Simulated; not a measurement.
Starting structure, NH put at a hollow N-N site (TaN, P-6m2 (No. 187), (1 0 0) face):

```
CELL_PARAMETERS angstrom
2.88462 0.00000 0.00000
0.00000 2.93615 0.00000
0.00000 0.00000 25.93316
ATOMIC_POSITIONS crystal
N 0.00000 0.50000 0.32777
Ta 0.50000 0.00000 0.36045
N 0.00000 0.00000 0.42582
Ta 0.50000 0.50000 0.45940
N 0.00000 0.50000 0.52446
Ta 0.50000 0.00000 0.55755
N 0.50000 0.50000 0.63159
H 0.56817 0.48757 0.67015
```

The calculation used DFT r2SCAN, scalar-relativistic, plane waves, PAW. Plane waves to 500 eV, a k mesh through Γ of 10×10×1 on the computed 8-atom cell and Gaussian smearing (0.10 eV); no spin polarisation. A dipole correction removes the field between periodic images along c.

Atoms 1, 2, 3 (counted from 1) are held. The cell is fixed. Force threshold 0.03 eV/Å.

Problem. Where does it end?

Solution. The energy falls by 2.244 eV in 7 steps, to:

```
CELL_PARAMETERS angstrom
2.88462 0.00000 0.00000
0.00000 2.93615 0.00000
0.00000 0.00000 25.93316
ATOMIC_POSITIONS crystal
N 0.00000 0.50000 0.32777
Ta 0.50000 0.00000 0.36045
N 0.00000 0.00000 0.42582
Ta 0.50010 0.50000 0.45935
N 0.00035 0.49995 0.52338
Ta 0.50050 0.99998 0.56055
N 0.50400 0.50018 0.61280
H 0.50712 0.49928 0.65171
```

The end is the local minimum or symmetric point that this start leads to. The slab is only 5.9 Å thick, so the energy isn't converged with thickness.

Spin–orbit coupling is left out, which can shift energies with elements as heavy as these.

The reference crystal is a form of TaN, which isn't its usual structure.

Cost: 1 run of about 9 core-minutes, on Intel Xeon Platinum 8488C (Sapphire Rapids) (shared hosts).